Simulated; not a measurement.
Crystal: FePt3 (Isoferroplatinum).

```
Pt Fe
1.0
     3.86400    0.00000    0.00000
     0.00000    3.86400    0.00000
     0.00000    0.00000    3.86400
Pt Fe
3 1
Direct
  0.50000 0.50000 0.00000
  0.50000 0.00000 0.50000
  0.00000 0.50000 0.50000
  0.00000 0.00000 0.00000
```

| Property | Result |
| --- | --- |
| Program | unnamed code |
| Task | relaxation of cell and atoms |
| Functional | BLYP |
| Dispersion | D3(BJ) |
| Potentials or basis | built-in PAW |
| Cutoff | 420 eV (not typed: the program's choice for these potentials) |
| k mesh | 7 × 7 × 7 |
| Occupations | fermi-dirac, width 0.05 eV |
| Spin | collinear spin, ferromagnetic start |
| Starting moments | [0.0, 0.0, 0.0, 3.0] μB |

At the start: volume 14.42 Å³/atom.

Question: How do energy, volume and symmetry change on relaxing?

Answer: It ends after 4 steps and the volume is 14.68 Å³/atom (+1.8 %); space group Pm-3m (No. 221, to 0.05 Å); moment 4.12 μB per cell.

The path:
| step | energy change (eV) | largest force (eV/Å) | volume (Å³) |
| --- | --- | --- | --- |
| 1 | 0.0000 | 0.0000 | 57.69 |
| 2 | -0.0129 | 0.0000 | 58.76 |
| 3 | -0.0129 | 0.0000 | 58.72 |
| 4 | -0.0135 | 0.0000 | 58.72 |

Final structure:
```xyz
4
Lattice="3.8868 0.0000 0.0000 0.0000 3.8868 0.0000 0.0000 0.0000 3.8868" Properties=species:S:1:pos:R:3 pbc="T T T"
Pt    1.9434    1.9434    0.0000
Pt    1.9434    0.0000    1.9434
Pt    0.0000    1.9434    1.9434
Fe    0.0000    0.0000    0.0000
```

Caveat: the plane-wave basis is chosen anew once the cell has moved, so the energies of steps on either side of that aren't comparable; the PAW data sets come from PBE, with cores solved anew for the run's functional, which leaves a small shift of forces and pressure.

Time and hardware: the BLYP+D3(BJ) cell relaxation behind this (4 atoms in its input) took 9.9 s of wall time on 2 threads of Intel Xeon 6975P-C (Granite Rapids), with a peak memory of 0.5 GiB. The command was `dft run input.yaml --threads 2 --pin off --max-ram 5632MiB --backend cpu --events-out ev --progress --plain --runs-dir out`. The host was shared, and the program was a development build.
